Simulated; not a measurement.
# YCu under pressure: fit and missing row

YCu, Pm-3m, a = 3.482 Å. The structure is a Materials Project entry; whether it is the stable form wasn't checked. The program: PBE, PAW, 420 eV, Γ-centred 12×12×12 mesh on 2 atoms, Gaussian smearing 0.10 eV; no spin polarisation. Cell and atoms are relaxed at each pressure, and no other structure is tried, so the rows at high pressure may lie past a change of phase.

| V (Å³/atom) | P (GPa) |
| --- | --- |
| ? | 40.02 |
| 17.405 | 20.00 |
| 18.841 | 10.00 |
| 19.815 | 5.00 |
| 20.536 | 2.00 |
| 21.104 | -0.03 |
| 21.744 | -2.01 |

Problem. Take V0 = 21.104 Å³/atom, count pressures from its P0 = -0.03 GPa, fit the third-order Birch–Murnaghan form to the other rows, and predict the missing volume.

Solution. With the Eulerian strain f = ½[(V0/V)^(2/3) − 1] and y = (P − P0)/[3f(1 + 2f)^(5/2)], the form is the line y = B0 + 1.5 B0 (B0′ − 4) f. Rows (f, y): 0.06854, 70.7; 0.03928, 70.5; 0.02146, 70.3; 0.00918, 70.4; -0.00986, 70.4. Means f = 0.02572, y = 70.460; Σ(Δf)² = 0.003575, ΣΔfΔy = 0.01463; the slope is their ratio. y = 70.35 + 4.092 f GPa, so B0 = 70.3 GPa and B0′ = 4 + 2 × (4.092)/(3 × 70.35) = 4.04. P = 40.02 GPa is met at f = 0.11319 (y = 70.81), so V = V0 (1 + 2f)^(−3/2) = 15.539 Å³/atom. The run gave 15.523 Å³/atom, so the fit is 0.016 Å³/atom too high, 0.26 % of the span of the series, against an rms of 0.0009 Å³/atom on the fitted rows. The row lies outside the fitted range. A fourth-order term fitted to the same rows gives P = 40.60 GPa at this row's volume (the line 40.24, the run 40.02), no gain.

The mesh isn't the same in all rows (12×12×12, 14×14×14).

Cost: 7 of the runs behind this (inputs of 2 atoms) needed 7.9 to 21 s of wall time each (median 13 s), on 1 to 2 threads of Arm Neoverse V1 (where recorded). Of these: PBE cell relaxation, 7.9 s on 2 threads. Some hosts were shared, and the program was a development build.
